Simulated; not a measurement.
# MoS2 (R3m): notebook, part 2 of 2

The steps go on from the part before.

**3. Relaxation of cell and atoms, RPBE**

Input file input.yaml:

```yaml
crystal:
  lattice:
    - [1.58, 0.9122134253, 6.15]
    - [-1.58, 0.9122134253, 6.15]
    - [0.0, -1.8244268506, 6.15]
  atoms:
    - { symbol: Mo, position: [0.0, 0.0, 0.0] }
    - { symbol: S, position: [0.417, 0.417, 0.417] }
    - { symbol: S, position: [0.25, 0.25, 0.25] }
hamiltonian:
  xc: rpbe
  pseudopotentials: { kind: paw }
kpoints:
  mp_grid: { grid: [10, 10, 10] }
scf:
  occupations: { method: fermi_dirac, width: 0.05 }
output:
  forces: true
  stress: true
  eigenvalues: true
relax:
  f_tol: 0.01
  max_steps: 40
  cell: { stress_tol: 0.05 }
```

Potentials or basis: built-in PAW.

Run with:

```
$ dft run input.yaml --threads 2 --pin off --max-ram 5632MiB --backend cpu --events-out ev --progress --plain --runs-dir out
```

Output:

```text
Warning: RAYON_NUM_THREADS=2 ignored (pool sized by the plan → 2); use --threads N
basis.fft_grid_basis auto: the FFT boxes are laid along the combinations [[1, 0, -1], [0, 1, -1], [0, 0, 1]] of the cell's own vectors, 3.160, 3.160 and 6.415 Å long. The dense box has 24×24×45 points. Along the cell's own vectors, as sized, it would have 45×45×45, 3.52 times as many. Of the 6 symmetry operations that the crystal satisfies within crystal.symmetry.tolerance (time reversal apart; of a slab, those that keep its plane) the dense box along the cell's own vectors carries 6, and the one as laid loses 4 of those. basis.fft_grid_basis: typed keeps the cell's own vectors: state it where this run's energies or levels are differenced outside the engine with another run's, or held beside a run that keeps those vectors.
Engine: dft, x86_64-unknown-linux-gnu
Pseudopotentials: kind: paw
Pseudopotential: Mo, paw, valence charge 14, recommended cutoff 420 eV (normal), Mo.paw
Pseudopotential: S, paw, valence charge 6, recommended cutoff 420 eV (normal), S.paw
Functional definition: RPBE
  parameter kappa = 0.804
  parameter beta = 0.06672455060314922
  exchange = rpbe_x(kappa = kappa, mu = beta*pi^2/3)
  correlation = pbe_c(beta = beta)
Crystal: 3 atoms, lattice volume = 53.184 Å³
Basis set: ecut = 420 eV, 1011 PW (Γ), FFT grids on a1−a3, a2−a3, a3, exchange–correlation on 48×48×90 points (8 copies of the dense FFT grid, shifted against one another)
Bands: 17, of which v1, the nominal top of the filled ones, is band 13 counted from 1 (12 counted from 0)
Symmetry: 6 space group operations
Space group: R3m (ITA 160), of the structure as read, at distance tolerance 3.8e-5 Å
k-points: 116 of 1000 (time reversal used)
Non-local potential: Mo, projectors of the file, l = 0: 3, l = 1: 2, l = 2: 2, l = 3: 1
Non-local potential: S, projectors of the file, l = 0: 2, l = 1: 2, l = 2: 2
PAW form: soft (Blöchl's): semilocal exchange-correlation on the pseudo side does not see the compensation charge
PAW frozen core: Mo, regenerated for the run's functional, and the local potential with it (the file was generated under x = pbe(κ = 0.804, μ = 0.2195149727645171), c = pbe(β = 0.06672455060314922))
PAW frozen core: S, regenerated for the run's functional, and the local potential with it (the file was generated under x = pbe(κ = 0.804, μ = 0.2195149727645171), c = pbe(β = 0.06672455060314922))
PAW one-centre angular grid: Mo, 590 points (default); XC on 64 Gauss nodes
PAW one-centre angular grid: S, 110 points (default); XC on 64 Gauss nodes
Initial density: superposition of atomic densities (neutral atoms: chi_scale 0, normalization atom), corrected by the library's trained network
Initial wavefunctions: pseudopotential atomic-orbital guess
Functional: x = rpbe, c = pbe(β = 0.06672455060314922)
SCF iter   1: F=—  HF=-6776.532752 eV  |F-HF|=—  |Δ(HF+E_count)|=         —  Δρ=6.02e-3  dr2=5.50e-3  ethr=1.77e-3  ⟨swp⟩=6.0  Hψ=11027  notcnv=0
preconditioner: auto → none  [insulator: Δε(μ)=1.004 eV  Ē_g=8.253 eV  σ=0.050 eV  W_gap=1.00  n_scr=16 (ndim 8)  ℏωp=21.6 eV  f_vac=0.016  D(μ)=0.00/eV (n_scr^D=0)  ε∞_Penn≈7.9]
SCF iter   2: F=—  HF=-6776.538718 eV  |F-HF|=—  |Δ(HF+E_count)|=   5.97e-3  Δρ=3.38e-3  dr2=3.68e-3  ethr=2.12e-5  ⟨swp⟩=2.0  Hψ=4077  notcnv=0
[... 177 lines left out ...]
Free energy (F): -6776.727263 eV
Harris-Foulkes:  -6776.727263 eV  (|F-HF|=2.00e-11)
Internal energy: -6776.727263 eV  (E = F + TS)
E sigma→0 (E₀):  -6776.727263 eV
Entropy (-TS):   -0.000000 eV (-0.000 meV/atom)
Fermi energy:    7.112367 eV
--- Per-component energies (eV) ---
  E_band       = -259.188325
  E_kinetic    = 653.340508
  E_local      = -3423.392329  (includes V_loc(G=0)·N_el)
  E_nonlocal   = 197.148884
  E_hartree    = 1434.476822
  E_xc         = -378.179172
  E_vxc        = -403.552499  (∫ρ·V_xc dr)
  E_paw        = -4414.575011  (= ΣΔE_a)
  E_vpaw       = -151.686527  (= ΣTr[D̂ρ^β])
  E_aug_tail   = 0.000049  (compensation charges beyond the density's cutoff)
  E_ewald      = -845.382795
  E_core_change = -0.164219  (= ΣΔE_core)
  E_smearing   = -0.000000  (= −TS)
  E_closure    = 0.000000  (closes the sum)
  Σ components = -6776.727263   (vs F -6776.727263, Δ=0.00e0)
--- Forces (eV/Å), atoms counted from 1 ---
  atom   1  Mo     0.00000000    -0.00000000    -0.00017128
  atom   2  S     -0.00000000    -0.00000000    -0.00024473
  atom   3  S      0.00000000    -0.00000000     0.00041743
  max |Σ_I F_I| component: 1.42e-6 eV/Å
--- Stress (GPa, compression-positive) ---
       -0.013062       0.000000       0.000000
        0.000000      -0.013062       0.000000
        0.000000       0.000000       0.042578
  P = ⅓ Tr σ = 0.0055 GPa (0.055 kbar)
--- Band table (eV; the first three rows and the last of 116) ---
  k-point 0: bands = ["-54.6860", "-28.7990", "-28.6253", "-28.6253", "-7.7579", "-6.4703", "0.7046", "3.6303", "3.6303", "4.6752", "4.7076", "4.7076", "6.1878", "8.9191", "8.9191", "9.1613", "9.1613"]
  k-point 1: bands = ["-54.6829", "-28.7926", "-28.6582", "-28.6328", "-7.6175", "-6.4130", "0.8653", "3.3207", "3.7767", "3.9485", "4.4877", "5.1939", "6.1238", "8.7774", "8.7867", "9.0066", "9.1612"]
  k-point 2: bands = ["-54.6746", "-28.7758", "-28.7437", "-28.6524", "-7.2288", "-6.2548", "1.2251", "2.6860", "3.1574", "4.0100", "4.1707", "5.1545", "5.7933", "8.3512", "8.6800", "8.9021", "9.6664"]
  k-point 115: bands = ["-54.6860", "-28.7990", "-28.6253", "-28.6253", "-7.7528", "-6.4801", "0.7678", "3.6302", "3.6302", "4.4048", "4.7079", "4.7079", "6.3904", "8.9205", "8.9205", "9.1592", "9.1592"]
--- Relaxed structure (11 steps of the walk, 11 accepted, 2 SCFs on fresh bases) ---
  F+E_penalty+E_count = -6776.72726326 eV   max|allowed force component| = 4.170e-4 eV/Å   (the final SCF, on the basis selected at the relaxed cell)
  cell:  # Å, volume = 71.7264 Å³
    - [1.6050179980616204, 0.9266575732350704, 8.037638254906586]
    - [-1.6050179980616204, 0.9266575732350704, 8.037638254906586]
    - [-3.808874746551573e-33, -1.8533151464701405, 8.037638254906586]
  atoms:
    - { symbol: Mo, position: [0.0001112127997241013, 0.0001112127997241013, 0.00011121279972410128] }
    - { symbol: S, position: [0.3983029149738805, 0.3983029149738805, 0.39830291497388054] }
    - { symbol: S, position: [0.26858587222639546, 0.26858587222639546, 0.2685858722263955] }
```

Wall time 70 s (2 threads of AMD EPYC 7R43 (Zen 3), shared host); peak memory 0.55 GiB.

Results:

| Item | Value |
| --- | --- |
| Free energy | -6776.7273 eV |
| Relaxed volume | 23.91 Å³/atom |
| Relaxed cell | a = 8.249 Å, b = 8.249 Å, c = 8.249 Å, α = 22.44°, β = 22.44°, γ = 22.44° |
| Space group after relaxing (to 0.05 Å) | R3m (No. 160) |
| Energy gained by relaxing | 61.9 meV/atom |
| Ionic steps | 13 |
| Pressure after relaxing | 0.0 GPa |
| Band gap on the k mesh | 1.56 eV, indirect (least direct gap 1.85 eV) |

The path:
```
step  energy change (eV)  largest force (eV/Å)  volume (Å³)
   1              0.0000                0.5936        53.18
   2             -0.1027                0.1650        58.70
   3             -0.1421                0.0240        60.61
   4             -0.1607                0.0488        62.88
   5             -0.1646                0.0258        65.37
   6             -0.1650                0.0020        64.85
   7             -0.1744                0.0003        64.85
   8             -0.1795                0.0031        66.55
   9             -0.1832                0.0768        69.13
  10             -0.1842                0.0025        70.57
  11             -0.1841                0.0320        71.76
  12             -0.1842                0.0005        71.73
  13             -0.1857                0.0004        71.73
```

Final structure:
```
Mo S
1.0
     1.60502    0.92666    8.03764
    -1.60502    0.92666    8.03764
     0.00000   -1.85332    8.03764
Mo S
1 2
Direct
  0.00011 0.00011 0.00011
  0.39830 0.39830 0.39830
  0.26859 0.26859 0.26859
```

Caveat: the volume moved by over 15 %; the plane-wave basis is chosen anew once the cell has moved, so the energies of steps on either side of that aren't comparable; the PAW data sets come from PBE, with cores solved anew for the run's functional, which leaves a small shift of forces and pressure. Zero-point motion and thermal expansion aren't in these numbers.

**4. Relaxation of cell and atoms, revPBE**

input.yaml, as its differences from that of step 3:

```diff
@@ -10,3 +10,3 @@
 hamiltonian:
-  xc: rpbe
+  xc: revpbe
   pseudopotentials: { kind: paw }
```

Run with:

```
$ dft run input.yaml --threads 2 --pin off --max-ram 5632MiB --backend cpu --events-out ev --progress --plain --runs-dir out
```

Wall time 2 min (2 threads of AMD EPYC 7R43 (Zen 3), shared host); peak memory 0.56 GiB.

It converged, with:

| Item | Value |
| --- | --- |
| Free energy | -6772.7669 eV |
| Relaxed volume | 25.99 Å³/atom |
| Relaxed cell | a = 8.965 Å, b = 8.965 Å, c = 8.965 Å, α = 20.58°, β = 20.58°, γ = 20.58° |
| Space group after relaxing (to 0.05 Å) | R3m (No. 160) |
| Energy gained by relaxing | 55.3 meV/atom |
| Ionic steps | 21 |
| Pressure after relaxing | 0.0 GPa |
| Band gap on the k mesh | 1.65 eV, indirect (least direct gap 1.87 eV) |

Step by step:
```tsv
step	energy change (eV)	largest force (eV/Å)	volume (Å³)
1	0.0000	0.5712	53.18
2	-0.0854	0.1403	58.31
3	-0.1184	0.0201	60.03
4	-0.1359	0.0360	62.33
5	-0.1406	0.0137	64.54
6	-0.1406	0.0099	64.67
7	-0.1407	0.0002	64.62
8	-0.1503	0.0023	64.62
9	-0.1558	0.0030	66.44
10	-0.1606	0.0170	69.16
11	-0.1621	0.0173	70.90
12	-0.1619	0.0668	72.80
13	-0.1622	0.0006	72.69
14	-0.1623	0.0010	72.49
15	-0.1644	0.0010	72.49
16	-0.1649	0.0075	73.74
17	-0.1651	0.0545	76.38
18	-0.1653	0.0127	76.76
19	-0.1652	0.0075	77.82
20	-0.1652	0.0004	77.96
21	-0.1659	0.0004	77.96
```

Final structure:
```yaml
crystal:
  lattice:
    - [1.60167, 0.92472, 8.77229]
    - [-1.60167, 0.92472, 8.77229]
    - [0.00000, -1.84945, 8.77229]
  atoms:
    - { symbol: Mo, position: [0.00011, 0.00011, 0.00011] }
    - { symbol: S, position: [0.39286, 0.39286, 0.39286] }
    - { symbol: S, position: [0.27403, 0.27403, 0.27403] }
```

Levels at points of the mesh, in eV from the valence-band top:
```tsv
k point	band 9	band 10	band 11	band 12	band 13	band 14	band 15	band 16	band 17
(0.00, 0.00, 0.00)	-2.69	-1.75	-1.61	-1.61	-0.09	2.61	2.61	2.86	2.86
(0.00, 0.00, -0.50)	-4.10	-3.23	-1.92	-1.11	-0.71	2.08	2.59	3.76	4.14
(0.00, -0.50, -0.50)	-4.10	-3.23	-1.93	-1.11	-0.70	2.08	2.60	3.73	4.15
(-0.50, -0.50, -0.50)	-2.69	-1.85	-1.61	-1.61	0.00	2.61	2.61	2.86	2.86
```

Caveat: the volume moved by over 15 %; the plane-wave basis is chosen anew once the cell has moved, so the energies of steps on either side of that aren't comparable; the PAW data sets come from PBE, with cores solved anew for the run's functional, which leaves a small shift of forces and pressure. A k mesh can miss the band edges.

**5. Summary**

```csv
level,gap on the mesh (eV),pressure (GPa),relaxed volume (Å³/atom)
PBEsol,1.02,0.0,17.91
RPBE,1.56,0.0,23.91
revPBE,1.65,0.0,25.99
```

Alike in all rows: task relaxation of cell and atoms; potentials or basis built-in PAW; no spin polarisation; cell relaxed; k mesh 10 × 10 × 10; cutoff (eV) 420; smearing fermi-dirac 0.05 eV.

Caveats: the plane-wave basis is chosen anew once the cell has moved, so the energies of steps on either side of that aren't comparable; the PAW data sets come from PBE, with cores solved anew for the run's functional, which leaves a small shift of forces and pressure; the volume moved by over 15 % (some runs).

Total energies depend on the potentials used, so only differences within one code and one set of settings carry meaning.
